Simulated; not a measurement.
## Density of states of CaGaSiH

```cif
data_structure
_symmetry_space_group_name_H-M 'P 1'
_symmetry_Int_Tables_number 1
_cell_length_a 4.0911
_cell_length_b 4.0911
_cell_length_c 4.7628
_cell_angle_alpha 90.000
_cell_angle_beta 90.000
_cell_angle_gamma 120.000
_cell_volume 69.04
loop_
_atom_site_label
_atom_site_type_symbol
_atom_site_fract_x
_atom_site_fract_y
_atom_site_fract_z
_atom_site_occupancy
Ca1 Ca 0.33333 0.66667 0.00000 1
Ga1 Ga 0.00000 0.00000 0.55680 1
Si1 Si 0.66667 0.33333 0.43370 1
H1 H 0.00000 0.00000 0.92500 1
```

The runs use the primitive cell with vectors (4.091, 0.000, 0.000), (-2.046, 3.543, 0.000), (0.000, 0.000, 4.763) Å, to which the k mesh refers.

Conventional cell: a = 4.091 Å, b = 4.091 Å, c = 4.763 Å, α = 90.00°, β = 90.00°, γ = 120.00°. Ca (atom 1) has 3 H at 2.39 Å as nearest neighbours. Around Ga (atom 2) lie 1 H at 1.75 Å. Si (atom 3) has 3 Ga at 2.43 Å as nearest neighbours. H (atom 4) has 1 Ga at 1.75 Å as nearest neighbours.

The cell is COD entry 4124017, as deposited and not checked against the literature; nothing was relaxed.

The calculation used DFT, PBE, all-electron LAPW, scalar-relativistic.

Sampling and basis: a Γ-centred 7×7×5 k mesh, Fermi–Dirac smearing of 0.03 eV, basis error target 0.5 meV/atom, no spin polarisation.

States per eV and cell, averaged over 0.4 eV, from -9.8 to 2.0 eV, with energies (bin centres) from the valence-band top; empty bins are left out. The partial columns, the largest 5 alone, are projections on Löwdin-orthogonalised atomic shells (those that the program's projection atoms carry: the occupied ones and, for some elements, an empty d or f shell; other empty shells have no column), summed over atoms of an element. Weights on diffuse s and p shells depend on that basis and aren't pure angular character.

```csv
E (eV),total,Si 3p,Ga 4p,H 1s,Si 3s,Ga 4s
-9.7,0.73,0.06,0.09,0.04,0.24,0.24
-9.3,0.77,0.07,0.11,0.05,0.24,0.24
-8.9,0.97,0.11,0.14,0.07,0.30,0.30
-8.5,1.15,0.14,0.16,0.10,0.35,0.36
-8.1,0.56,0.07,0.08,0.05,0.16,0.17
-7.3,0.18,0.02,0.05,0.02,0.06,0.02
-6.9,1.28,0.17,0.32,0.17,0.37,0.20
-6.5,1.44,0.16,0.38,0.32,0.32,0.17
-6.1,1.19,0.10,0.32,0.35,0.23,0.10
-5.7,0.58,0.04,0.15,0.19,0.12,0.04
-5.3,0.28,0.02,0.07,0.11,0.06,0.01
-4.9,0.56,0.12,0.19,0.18,0.02,0.03
-4.5,0.82,0.24,0.28,0.19,0.02,0.06
-4.1,1.21,0.40,0.41,0.23,0.03,0.07
-3.7,1.30,0.45,0.43,0.24,0.04,0.08
-3.3,1.05,0.41,0.36,0.12,0.03,0.07
-2.9,1.24,0.54,0.45,0.08,0.04,0.07
-2.5,1.32,0.64,0.48,0.04,0.04,0.06
-2.1,1.64,0.93,0.47,0.04,0.04,0.04
-1.7,2.14,1.34,0.35,0.12,0.05,0.03
-1.3,2.73,1.73,0.33,0.26,0.05,0.04
-0.9,0.88,0.50,0.18,0.10,0.01,0.01
-0.5,0.17,0.09,0.02,0.03,0.00,0.00
0.3,0.07,0.01,0.02,0.00,0.01,0.01
0.7,0.53,0.05,0.16,0.03,0.05,0.05
1.1,1.20,0.13,0.31,0.07,0.10,0.12
1.5,2.55,0.33,0.53,0.13,0.17,0.29
1.9,2.68,0.36,0.40,0.09,0.14,0.24
```

Which of the resolved shells contributes most in the top eV of the valence band?

Si 3p, with 56 % of all states there; Ga 4p follows with 19 %.

Run time: the run behind this (4 atoms in its input) took 30 s on one thread (processor not recorded). The program was a development build.
